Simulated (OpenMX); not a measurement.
# GaN (P6_3mc) in OpenMX: equation of state

Aim: energy against volume of GaN in PBE, for its equilibrium volume and stiffness.

Everything below comes from runs of OpenMX 3.8.5. Logs are shortened: lines on timing, memory, paths and dates and some standing lists are left out, and cuts for length are marked.

**1. Starting point**

It takes space group P6_3mc (No. 186, hexagonal). Conventional cell: a = 3.180 Å, b = 3.180 Å, c = 5.166 Å, α = 90.00°, β = 90.00°, γ = 120.00°. Ga (site symmetry 3m) has 4 N at 1.94 to 1.95 Å as nearest neighbours. N (site symmetry 3m) is surrounded by 4 Ga at 1.94 to 1.95 Å.

**2. Single point, PBE, 11.08 Å³/atom (volume scaled by 0.98)**

File GaN.dat:

```
System.CurrrentDirectory             ./
System.Name                          GaN
DATA.PATH                            ./DFT_DATA13
level.of.stdout                      1
level.of.fileout                     0
Species.Number                       2
<Definition.of.Atomic.Species
  Ga  Ga7.0-s3p2d2           Ga_PBE13
  N   N6.0-s2p2d1            N_PBE13
Definition.of.Atomic.Species>

Atoms.Number                         4
Atoms.SpeciesAndCoordinates.Unit     FRAC
<Atoms.SpeciesAndCoordinates
    1  Ga    0.6666666667    0.3333333333    0.5000000000   6.500  6.500
    2  Ga    0.3333333333    0.6666666667    0.0000000000   6.500  6.500
    3  N     0.6666666667    0.3333333333    0.8750000000   2.500  2.500
    4  N     0.3333333333    0.6666666667    0.3750000000   2.500  2.500
Atoms.SpeciesAndCoordinates>

Atoms.UnitVectors.Unit               Ang
<Atoms.UnitVectors
     3.1586570750    0.0000000000    0.0000000000
    -1.5793285375    2.7354772688    0.0000000000
     0.0000000000    0.0000000000    5.1313278144
Atoms.UnitVectors>

scf.XcType                           GGA-PBE
scf.SpinPolarization                 off
scf.ElectronicTemperature            580.226
scf.maxIter                          100
scf.EigenvalueSolver                 band
scf.Kgrid                            11 11 5
scf.Mixing.Type                      rmm-diisk
scf.Init.Mixing.Weight               0.05
scf.Min.Mixing.Weight                0.001
scf.Max.Mixing.Weight                0.3
scf.Mixing.History                   25
scf.Mixing.StartPulay                8
scf.criterion                        1.0e-8
MD.Type                              nomd
scf.Ngrid                            36 36 70
scf.energycutoff                     500.0
```

Potentials or basis: OpenMX 2013 PBE set, Ga7.0-s3p2d2, N6.0-s2p2d1, fixed grid of 36 × 36 × 70 points.

On the command line:

```console
openmx GaN.dat -nt 1 > GaN.std
```

GaN.out:

```text
Required cutoff energy (Ryd) for 3D-grids = 490.5588
      Used cutoff energy (Ryd) for 3D-grids = 478.6751, 478.6751, 514.3262
  Num. of grids of a-, b-, and c-axes = 36, 36, 70

  Num.Grid1.    36
  Num.Grid2.    36
  Num.Grid3.    70

  Cell_Volume =    299.200184161562 (Bohr^3)
  GridVol     =      0.003298061995 (Bohr^3)
  Cell vectors (bohr) of the grid cell (gtv)
    gtv_a =  0.165805454545,  0.000000000000,  0.000000000000
    gtv_b = -0.082902727273,  0.143591735723,  0.000000000000
    gtv_c =  0.000000000000,  0.000000000000,  0.138525764668
    |gtv_a| =  0.165805454545
    |gtv_b| =  0.165805454546
    |gtv_c| =  0.138525764668

***********************************************************

***********************************************************
                  SCF history at MD= 1
***********************************************************

   SCF=   1  NormRD=  1.000000000000  Uele= -22.343884176708
   SCF=   2  NormRD=  3.543578121901  Uele= -22.294531262137
   SCF=   3  NormRD=  3.511431438432  Uele= -22.291885593865
   SCF=   4  NormRD=  1.795792558313  Uele= -22.161592013574
   SCF=   5  NormRD=  0.805109180552  Uele= -22.100563165357
   SCF=   6  NormRD=  0.523667830640  Uele= -22.090882946151
   SCF=   7  NormRD=  0.381918886785  Uele= -22.091706231761
   SCF=   8  NormRD=  0.276156327705  Uele= -22.091735945406
   SCF=   9  NormRD=  0.029147978429  Uele= -22.079489646467
   SCF=  10  NormRD=  0.004760150901  Uele= -22.072413504377
   SCF=  11  NormRD=  0.000757833153  Uele= -22.069599021853
   SCF=  12  NormRD=  0.000023669851  Uele= -22.069504192058
   SCF=  13  NormRD=  0.000005408259  Uele= -22.069490373532
   SCF=  14  NormRD=  0.000000902187  Uele= -22.069492424802
   SCF=  15  NormRD=  0.000000040737  Uele= -22.069493270025
   SCF=  16  NormRD=  0.000000004408  Uele= -22.069493296815
   SCF=  17  NormRD=  0.000000000871  Uele= -22.069493298557

***********************************************************
        Total energy (Hartree) at MD = 1
***********************************************************

  Uele.        -22.069493298557

  Ukin.        188.779975738932
  UH0.       -2485.105505706731
  UH1.           0.074588944481
  Una.         -51.363899406032
  Unl.        -124.036085894865
  Uxc0.        -18.714086550340
  Uxc1.        -18.714086550340
  Ucore.      2335.079949905967
  Uhub.          0.000000000000
  Ucs.           0.000000000000
  Uzs.           0.000000000000
  Uzo.           0.000000000000
  Uef.           0.000000000000
  UvdW           0.000000000000
  Utot.       -173.999149518929

  Note:
[... 19 lines left out ...]
  (see also PRB 72, 045121(2005) for the energy contributions)

  Chemical potential (Hartree)      -0.190429687500

***********************************************************
           Eigenvalues (Hartree) of SCF KS-eq.
***********************************************************

   Chemical Potential (Hatree) =  -0.19042968750000
   Number of States            =  35.99999999999991
   Eigenvalues
              Up-spin           Down-spin

   kloop=0
   k1=  -0.45454 k2=  -0.45455 k3=  -0.40000

    1   -0.79973009610646  -0.79973009610646
    2   -0.79794962018671  -0.79794962018671
    3   -0.74220590965639  -0.74220590965639
    4   -0.74083394442048  -0.74083394442048
    5   -0.73886169944858  -0.73886169944858
    6   -0.73626511022392  -0.73626511022392
[... 16 lines left out ...]
   23    0.12457197680317   0.12457197680317
   24    0.14321853024381   0.14321853024381
   [... 40 higher levels ...]

   kloop=1
   k1=  -0.45454 k2=  -0.45455 k3=  -0.20000

    1   -0.80235949297673  -0.80235949297673
    2   -0.79775185834344  -0.79775185834344
    3   -0.74232314494323  -0.74232314494323
    4   -0.74084480498001  -0.74084480498001
    5   -0.73801907164050  -0.73801907164050
    6   -0.73589529327502  -0.73589529327502
[... 16 lines left out ...]
   23    0.14646773508311   0.14646773508311
   24    0.15923633795010   0.15923633795010
   [... 40 higher levels ...]

   [... 300 further k-points ...]

   kloop=302
   k1=   0.00000 k2=  -0.00000 k3=   0.00000

    1   -0.83726790484958  -0.83726790484958
    2   -0.80274571605348  -0.80274571605348
    3   -0.74462903214101  -0.74462903214101
    4   -0.74409690697917  -0.74409690697917
    5   -0.74396221566602  -0.74396221566602
    6   -0.74151010290090  -0.74151010290090
[... 16 lines left out ...]
   23    0.13347394090789   0.13347394090789
   24    0.17507397174039   0.17507397174039
   [... 40 higher levels ...]

***********************************************************
                   Mulliken populations
***********************************************************

  Total spin moment (muB)   0.000000000

                    Up spin      Down spin     Sum           Diff
      1   Ga      6.045218825  6.045218825  12.090437649   0.000000000
      2   Ga      6.045218825  6.045218825  12.090437649   0.000000000
      3    N      2.954781175  2.954781175   5.909562351   0.000000000
      4    N      2.954781175  2.954781175   5.909562350   0.000000000

 Sum of MulP: up   =    18.00000 down          =    18.00000
              total=    36.00000 ideal(neutral)=    36.00000

  Decomposed Mulliken populations

    1   Ga          Up spin      Down spin     Sum           Diff
            multiple
  s           0    0.509675790  0.509675790   1.019351580   0.000000000
   sum over m      0.509675790  0.509675790   1.019351580   0.000000000
  s           1    0.013451240  0.013451240   0.026902481   0.000000000
   sum over m      0.013451240  0.013451240   0.026902481   0.000000000
  s           2   -0.008750458 -0.008750458  -0.017500916   0.000000000
   sum over m     -0.008750458 -0.008750458  -0.017500916   0.000000000
   sum over m+mul  0.514376572  0.514376572   1.028753145   0.000000000
  px          0    0.197439176  0.197439176   0.394878351   0.000000000
  py          0    0.197481190  0.197481190   0.394962381   0.000000000
  pz          0    0.190617009  0.190617009   0.381234017   0.000000000
   sum over m      0.585537375  0.585537375   1.171074749   0.000000000
  px          1    0.011317128  0.011317128   0.022634257   0.000000000
  py          1    0.011313461  0.011313461   0.022626923   0.000000000
  pz          1    0.008966967  0.008966967   0.017933934   0.000000000
   sum over m      0.031597557  0.031597557   0.063195113   0.000000000
   sum over m+mul  0.617134931  0.617134931   1.234269862   0.000000000
  d3z^2-r^2   0    0.995286373  0.995286373   1.990572746   0.000000000
  dx^2-y^2    0    0.996637067  0.996637067   1.993274133   0.000000000
  dxy         0    0.996708194  0.996708194   1.993416388   0.000000000
  dxz         0    0.997837144  0.997837144   1.995674287   0.000000000
  dyz         0    0.997827914  0.997827914   1.995655827   0.000000000
   sum over m      4.984296691  4.984296691   9.968593382   0.000000000
  d3z^2-r^2   1   -0.030604941 -0.030604941  -0.061209882   0.000000000
  dx^2-y^2    1   -0.009808610 -0.009808610  -0.019617220   0.000000000
  dxy         1   -0.009832764 -0.009832764  -0.019665528   0.000000000
  dxz         1   -0.010185341 -0.010185341  -0.020370682   0.000000000
  dyz         1   -0.010157714 -0.010157714  -0.020315427   0.000000000
   sum over m     -0.070589370 -0.070589370  -0.141178740   0.000000000
   sum over m+mul  4.913707321  4.913707321   9.827414643   0.000000000

    2   Ga          Up spin      Down spin     Sum           Diff
            multiple
  s           0    0.509675790  0.509675790   1.019351580   0.000000000
   sum over m      0.509675790  0.509675790   1.019351580   0.000000000
  s           1    0.013451240  0.013451240   0.026902481   0.000000000
   sum over m      0.013451240  0.013451240   0.026902481   0.000000000
  s           2   -0.008750458 -0.008750458  -0.017500916   0.000000000
   sum over m     -0.008750458 -0.008750458  -0.017500916   0.000000000
   sum over m+mul  0.514376572  0.514376572   1.028753145   0.000000000
  px          0    0.197439176  0.197439176   0.394878351   0.000000000
  py          0    0.197481191  0.197481191   0.394962381   0.000000000
  pz          0    0.190617009  0.190617009   0.381234017   0.000000000
   sum over m      0.585537375  0.585537375   1.171074749   0.000000000
  px          1    0.011317128  0.011317128   0.022634257   0.000000000
  py          1    0.011313461  0.011313461   0.022626923   0.000000000
  pz          1    0.008966967  0.008966967   0.017933934   0.000000000
   sum over m      0.031597557  0.031597557   0.063195113   0.000000000
   sum over m+mul  0.617134931  0.617134931   1.234269862   0.000000000
  d3z^2-r^2   0    0.995286373  0.995286373   1.990572746   0.000000000
  dx^2-y^2    0    0.996637067  0.996637067   1.993274133   0.000000000
  dxy         0    0.996708194  0.996708194   1.993416388   0.000000000
  dxz         0    0.997837144  0.997837144   1.995674287   0.000000000
  dyz         0    0.997827914  0.997827914   1.995655827   0.000000000
   sum over m      4.984296691  4.984296691   9.968593382   0.000000000
  d3z^2-r^2   1   -0.030604941 -0.030604941  -0.061209882   0.000000000
  dx^2-y^2    1   -0.009808610 -0.009808610  -0.019617220   0.000000000
  dxy         1   -0.009832764 -0.009832764  -0.019665529   0.000000000
  dxz         1   -0.010185341 -0.010185341  -0.020370682   0.000000000
  dyz         1   -0.010157714 -0.010157714  -0.020315427   0.000000000
   sum over m     -0.070589370 -0.070589370  -0.141178740   0.000000000
   sum over m+mul  4.913707321  4.913707321   9.827414643   0.000000000

    3    N          Up spin      Down spin     Sum           Diff
            multiple
  s           0    0.828708633  0.828708633   1.657417266   0.000000000
   sum over m      0.828708633  0.828708633   1.657417266   0.000000000
  s           1   -0.001263194 -0.001263194  -0.002526387   0.000000000
   sum over m     -0.001263194 -0.001263194  -0.002526387   0.000000000
   sum over m+mul  0.827445439  0.827445439   1.654890878   0.000000000
  px          0    0.710221846  0.710221846   1.420443692   0.000000000
  py          0    0.710085637  0.710085637   1.420171274   0.000000000
  pz          0    0.708531568  0.708531568   1.417063137   0.000000000
   sum over m      2.128839051  2.128839051   4.257678102   0.000000000
  px          1   -0.004731556 -0.004731556  -0.009463113   0.000000000
  py          1   -0.004742322 -0.004742322  -0.009484644   0.000000000
  pz          1   -0.006509609 -0.006509609  -0.013019218   0.000000000
   sum over m     -0.015983488 -0.015983488  -0.031966975   0.000000000
   sum over m+mul  2.112855563  2.112855563   4.225711127   0.000000000
  d3z^2-r^2   0    0.003030181  0.003030181   0.006060362   0.000000000
  dx^2-y^2    0    0.002929010  0.002929010   0.005858021   0.000000000
  dxy         0    0.002928902  0.002928902   0.005857805   0.000000000
  dxz         0    0.002799133  0.002799133   0.005598267   0.000000000
  dyz         0    0.002792946  0.002792946   0.005585892   0.000000000
   sum over m      0.014480173  0.014480173   0.028960346   0.000000000
   sum over m+mul  0.014480173  0.014480173   0.028960346   0.000000000

    4    N          Up spin      Down spin     Sum           Diff
            multiple
  s           0    0.828708633  0.828708633   1.657417265   0.000000000
   sum over m      0.828708633  0.828708633   1.657417265   0.000000000
  s           1   -0.001263194 -0.001263194  -0.002526387   0.000000000
   sum over m     -0.001263194 -0.001263194  -0.002526387   0.000000000
   sum over m+mul  0.827445439  0.827445439   1.654890878   0.000000000
  px          0    0.710221846  0.710221846   1.420443692   0.000000000
  py          0    0.710085637  0.710085637   1.420171273   0.000000000
  pz          0    0.708531568  0.708531568   1.417063137   0.000000000
   sum over m      2.128839051  2.128839051   4.257678102   0.000000000
  px          1   -0.004731556 -0.004731556  -0.009463113   0.000000000
  py          1   -0.004742322 -0.004742322  -0.009484644   0.000000000
  pz          1   -0.006509609 -0.006509609  -0.013019218   0.000000000
   sum over m     -0.015983488 -0.015983488  -0.031966975   0.000000000
   sum over m+mul  2.112855563  2.112855563   4.225711126   0.000000000
  d3z^2-r^2   0    0.003030181  0.003030181   0.006060362   0.000000000
  dx^2-y^2    0    0.002929010  0.002929010   0.005858021   0.000000000
  dxy         0    0.002928902  0.002928902   0.005857805   0.000000000
  dxz         0    0.002799133  0.002799133   0.005598267   0.000000000
  dyz         0    0.002792946  0.002792946   0.005585892   0.000000000
   sum over m      0.014480173  0.014480173   0.028960346   0.000000000
   sum over m+mul  0.014480173  0.014480173   0.028960346   0.000000000

***********************************************************
       xyz-coordinates (Ang) and forces (Hartree/Bohr)
***********************************************************

<coordinates.forces
  4
    1    Ga     1.57933   0.91183   2.56566   0.000241413625 -0.000500998564 -0.002333213272
    2    Ga    -0.00000   1.82365   0.00000  -0.000241414745  0.000500999551 -0.002333213262
    3     N     1.57933   0.91183   4.48991   0.000271564321  0.000058203656  0.002287497031
    4     N    -0.00000   1.82365   1.92425  -0.000271563198 -0.000058204643  0.002287497029
coordinates.forces>

***********************************************************
       Fractional coordinates of the final structure
***********************************************************

     1     Ga     0.66666666670000   0.33333333330000   0.50000000000000
     2     Ga     0.33333333330000   0.66666666670000   0.00000000000000
     3      N     0.66666666670000   0.33333333330000   0.87500000000000
     4      N     0.33333333330000   0.66666666670000   0.37500000000000
```

It took 2.5 min on 1 thread of AMD EPYC 9R45 (Zen 5), shared host; peak memory 1.2 GiB.

What came out:

| Property | Result |
| --- | --- |
| Free energy | -4734.7581 eV |
| Largest force | 0.123 eV/Å |
| Band gap on the k mesh | 2.55 eV, direct |
| Mulliken charges | Ga +0.91; N -0.91 e |

Caveat: the basis has few d functions beyond the semicore shells, which can make volumes several per cent too large; Mulliken charges move with the basis; the basis of atomic orbitals isn't converged, which shifts pressures, moduli and gaps.

**3. Single point, PBE, 11.54 Å³/atom (volume scaled by 1.02)**

Changes to GaN.dat since step 2:

```diff
@@ -22,5 +22,5 @@
 <Atoms.UnitVectors
-     3.1586570750    0.0000000000    0.0000000000
-    -1.5793285375    2.7354772688    0.0000000000
-     0.0000000000    0.0000000000    5.1313278144
+     3.2010602164    0.0000000000    0.0000000000
+    -1.6005301082    2.7721994664    0.0000000000
+     0.0000000000    0.0000000000    5.2002129176
 Atoms.UnitVectors>
```

Potentials or basis: OpenMX 2013 PBE set, Ga7.0-s3p2d2, N6.0-s2p2d1, fixed grid of 36 × 36 × 70 points.

On the command line:

```console
openmx GaN.dat -nt 1 > GaN.std
```

Run time: 2.3 min. Hardware: 1 thread of AMD EPYC 9R45 (Zen 5), shared host; peak memory 1.1 GiB.

Results (log left out):

| Quantity | Value |
| --- | --- |
| Free energy | -4734.8611 eV |
| Largest force | 0.111 eV/Å |
| Band gap on the k mesh | 2.25 eV, direct |
| Mulliken charges | Ga +0.86; N -0.86 e |

Caveat: the basis has few d functions beyond the semicore shells, which can make volumes several per cent too large; Mulliken charges move with the basis; the basis of atomic orbitals isn't converged, which shifts pressures, moduli and gaps.

[end of part 1 of 2]
